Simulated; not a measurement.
YbO:

```
Yb O
1.0
     0.00000    2.43000    2.43000
     2.43000    0.00000    2.43000
     2.43000    2.43000    0.00000
Yb O
1 1
Direct
  0.00000 0.00000 0.00000
  0.50000 0.50000 0.50000
```

```yaml
Program: an electronic-structure code
Task: single point
Functional: PBE
Potentials_or_basis: built-in PAW
Cutoff: "420 eV (not typed: the program's choice for these potentials)"
k_mesh: 9 × 9 × 9
Occupations: fermi-dirac, width 0.05 eV
Spin: collinear spin, ferromagnetic start
Starting_moments: "[1.0, 0.0] μB"
```

On this cell: pressure -2.8 GPa; largest force zero by symmetry; net moment 0.00 μB per cell; band gap on the k mesh none (metal or under the smearing width).

The same run follows on a disturbed copy (atoms moved at random, drawn with an rms of 0.05 Å):

```
Yb O
1.0
     0.00000    2.43000    2.43000
     2.43000    0.00000    2.43000
     2.43000    2.43000    0.00000
Yb O
1 1
Direct
  0.99095 0.02256 0.99367
  0.52567 0.49430 0.48926
```

Task: What changes?

Result: The energy (extrapolated to zero smearing) moves by +8.3 meV/atom; pressure -2.1 GPa; largest force 0.323 eV/Å; net moment 0.00 μB per cell; band gap on the k mesh none (metal or under the smearing width).

Forces on the atoms (eV/Å):
```
Yb  -0.235  0.217  0.044
O    0.235 -0.217 -0.044
```

Stress tensor (GPa, compression positive):
```
-1.72  0.02  0.00
 0.02 -1.85  0.00
 0.00  0.00 -2.62
```

Caveats: spin-orbit coupling is left out, which moves the levels of the heavy elements; without U or exact exchange the f levels are misplaced, which can shift volumes; the starting moments weren't kept.

Of two timed runs behind this (PBE single point; inputs of 2 atoms), the shorter took 1.9 s of wall time and the longer 33 s, on 2 threads of Arm Neoverse V2. Launch command: `dft run input.yaml --threads 2 --pin off --max-ram 5120MiB --backend cpu --events-out ev --progress --plain --runs-dir out`. The hosts were shared with other jobs. The program was a development build.
